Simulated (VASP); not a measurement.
Crystal: La2Bi2S4OF.

```xyz
10
Lattice="4.1096 0.0000 0.0000 0.0000 4.1096 0.0000 0.0000 0.0000 13.1501" Properties=species:S:1:pos:R:3 pbc="T T T"
La    2.0548    0.0000    1.3944
La    0.0000    2.0548   11.7558
Bi    2.0548    0.0000    8.1070
Bi    0.0000    2.0548    5.0432
S     2.0548    0.0000    4.9722
S     0.0000    2.0548    8.1780
S     2.0548    0.0000   10.7391
S     0.0000    2.0548    2.4110
O     2.0548    2.0548    0.0000
F     0.0000    0.0000    0.0000
```

The cell comes from a database or a generator and needn't be the stable form of this composition.

* Program: VASP 6.6.1
* Task: relaxation of cell and atoms
* Functional: PBEsol
* Potentials or basis: VASP PAW PBE potentials, release 64 (La, Bi_d, S, O, F)
* Cutoff: 600 eV
* k mesh: 10 × 10 × 4
* Occupations: methfessel-paxton, width 0.1 eV
* Spin: no spin polarisation

At the start: pressure -3.4 GPa; volume 22.21 Å³/atom.

How do energy, volume and symmetry change on relaxing?

Over 22 steps the energy falls by 10.4 meV/atom and the volume is 21.35 Å³/atom (-3.9 %); space group P-4m2 (No. 115, to 0.05 Å).

The path:
| step | energy change (eV) | largest force (eV/Å) | pressure (GPa) | volume (Å³) |
| --- | --- | --- | --- | --- |
| 1 | 0.0000 | 0.1947 | -3.35 | 222.09 |
| 2 | -0.0401 | 0.4587 | 2.92 | 207.48 |
| 3 | -0.0966 | 0.1602 | -0.01 | 213.61 |
| 4 | -0.0966 | 0.1681 | 0.04 | 213.44 |
| 5 | -0.0995 | 0.0730 | 0.07 | 213.23 |
| 6 | -0.0996 | 0.0951 | 0.07 | 213.18 |
| 7 | -0.1007 | 0.0652 | -0.03 | 213.41 |
| 8 | -0.1011 | 0.0551 | -0.16 | 213.65 |
| 9 | -0.1018 | 0.0519 | -0.04 | 213.32 |
| 10 | -0.1020 | 0.0642 | 0.05 | 213.09 |
| 11 | -0.1020 | 0.0683 | 0.09 | 213.00 |
| 12 | -0.1027 | 0.0374 | 0.10 | 213.03 |
| 13 | -0.1030 | 0.0256 | 0.09 | 213.06 |
| 14 | -0.1031 | 0.0280 | 0.10 | 213.07 |
| 15 | -0.1033 | 0.0256 | -0.08 | 213.52 |
| 16 | -0.1033 | 0.0258 | -0.07 | 213.43 |
| 17 | -0.1033 | 0.0258 | -0.04 | 213.39 |
| 18 | -0.1034 | 0.0195 | 0.00 | 213.35 |
| 19 | -0.1034 | 0.0250 | 0.03 | 213.32 |
| 20 | -0.1035 | 0.0186 | 0.03 | 213.35 |
| 21 | -0.1036 | 0.0091 | 0.01 | 213.46 |
| 22 | -0.1036 | 0.0071 | 0.01 | 213.48 |

Final structure:
```
La Bi S O F
1.0
     4.03937    0.00000    0.00000
     0.00000    4.03937    0.00000
     0.00000    0.00000   13.08367
La Bi S O F
2 2 4 1 1
Direct
  0.50000 0.00000 0.10643
  0.00000 0.50000 0.89357
  0.50000 0.00000 0.61482
  0.00000 0.50000 0.38518
  0.50000 0.00000 0.38116
  0.00000 0.50000 0.61884
  0.50000 0.00000 0.81498
  0.00000 0.50000 0.18502
  0.50000 0.50000 0.00000
  0.00000 0.00000 0.00000
```

Caveat: the PAW data sets were made with another functional, which shifts forces and pressure a little; an odd number of electrons without spin polarisation forces a metal; a magnetic or distorted state may lie lower.

Timing: the PBEsol cell relaxation behind this (10 atoms in its input) took 37 min of wall time on 4 MPI ranks of Intel Xeon Platinum 8488C (Sapphire Rapids). Launch command: `mpirun -np 4 vasp_std > vasp.out`. The host was shared with other jobs.
